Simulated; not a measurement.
RaF2 under changes of volume

One of the cells (21.950 Å³/atom); the others are scaled copies at fixed shape and fractional positions:

```
Ra F
1.0
     0.00000    3.20509    3.20509
     3.20509    0.00000    3.20509
     3.20509    3.20509    0.00000
Ra F
1 2
Direct
  0.00000 0.00000 0.00000
  0.75000 0.75000 0.75000
  0.25000 0.25000 0.25000
```

```yaml
Program: an electronic-structure code
Functional: r2SCAN
Potentials_or_basis: all-electron LAPW, scalar-relativistic
Cutoff: 210 eV (chosen from the basis error)
Basis_error_allowed: 0.001 eV/atom
k_mesh: 7 × 7 × 7
Occupations: gaussian, width 0.05 eV
Spin: collinear spin, ferromagnetic start
Starting_moments: "[0.5, 0.0, 0.0] μB"
```

| volume (Å³/atom) | energy over the lowest point (meV/atom) | pressure (GPa) | gap on the mesh (eV) |
| --- | --- | --- | --- |
| 20.659 | 9.72 | 3.2 | 6.81 |
| 21.089 | 3.11 | 1.8 | 6.74 |
| 21.519 | 0.01 | 0.6 | 6.68 |
| 21.950 | 0.00 | -0.5 | 6.61 |
| 22.380 | ? | ? | ? |
| 22.810 | 8.05 | -2.4 | 6.47 |

What does the run at 22.380 Å³/atom give?

Energy over the lowest point 2.79 meV/atom; pressure -1.5 GPa; gap on the mesh 6.54 eV.

Worked out: A Birch-Murnaghan fit of order 3 (a polynomial in V^(-2/3)) to the other rows has its minimum at 21.73 Å³/atom with B0 = V·E''(V) = 55 GPa and B' = 4.7. It gives 2.79 meV/atom at 22.380 Å³/atom, against the run's 2.79, and -dE/dV = -1.5 GPa, against -1.5. A straight line through the other rows of the gap, of slope -3.42 eV per unit of ln V, gives 6.54 eV, against the run's 6.54.

Energies are extrapolated to zero smearing.

Caveats: spin-orbit coupling is left out, which moves the levels of the heavy elements; an odd mesh through Γ misses points on the zone boundary, where band edges often lie; the starting moments weren't kept.

Time and hardware: 6 timed runs behind this (r2SCAN single point; inputs of 3 atoms) took 10 to 12 s of wall time each (median 11 s), on 2 threads of Intel Xeon 6975P-C (Granite Rapids). Launch command: `dft run input.yaml --threads 2 --pin off --max-ram 6144MiB --backend cpu --events-out ev --progress --plain --runs-dir out`. The hosts were shared with other jobs. The program was a development build.
